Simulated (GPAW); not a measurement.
Crystal: FePbO3.

```xyz
5
Lattice="3.9475 0.0000 0.0000 0.0000 3.9475 0.0000 0.0000 0.0000 3.9475" Properties=species:S:1:pos:R:3 pbc="T T T"
Pb    0.0000    0.0000    0.0000
Fe    1.9738    1.9738    1.9738
O     0.0000    1.9738    1.9738
O     1.9738    0.0000    1.9738
O     1.9738    1.9738    0.0000
```

Measurements of this composition are mostly on another form, of space group No. 63.

Base run:

| Quantity | Value |
| --- | --- |
| Program | GPAW 26.7.0 |
| Functional | LDA |
| Potentials or basis | the program's PAW data sets (release 1.2.1) made for this functional |
| Cutoff | 600 eV |
| Basis | pw |
| k mesh | 6 × 6 × 6 |
| Occupations | fermi-dirac, width 0.05 eV |
| Spin | collinear spin, ferromagnetic start |
| Starting moments | [0.0, 4.0, 0.0, 0.0, 0.0] μB |

Its results: pressure -22.8 GPa; net moment 3.71 μB per cell; site moments Pb +0.03; Fe +2.92; O +0.14 μB.

Task: The run is repeated on the same cell with these changes: cutoff from 600 eV to 800 eV; moments at the start from [0.0, 4.0, 0.0, 0.0, 0.0] to [0.0, 3.0, 0.0, 0.0, 0.0]. What comes out?

Result: Pressure -18.3 GPa; net moment 3.71 μB per cell; site moments Pb +0.03; Fe +2.92; O +0.14 μB.

Caveats: a cell with one magnetic atom can't hold antiferromagnetic order, which such compounds often take; the cutoff is short for stress and forces, so pressures can be off by a GPa or more (some runs); so large a pressure means that the cell lies far from this level's equilibrium, or that cutoff or potentials fall short (some runs).

Not every run made on this cell is shown here.

Wall-clock times with 5 atoms in the input: LDA single point, 81 s on one thread of Arm Neoverse V1; LDA band structure, 3.2 min on one thread of Intel Xeon 6975P-C (Granite Rapids). Each time covers all that its run computed. The hosts were shared with other jobs.
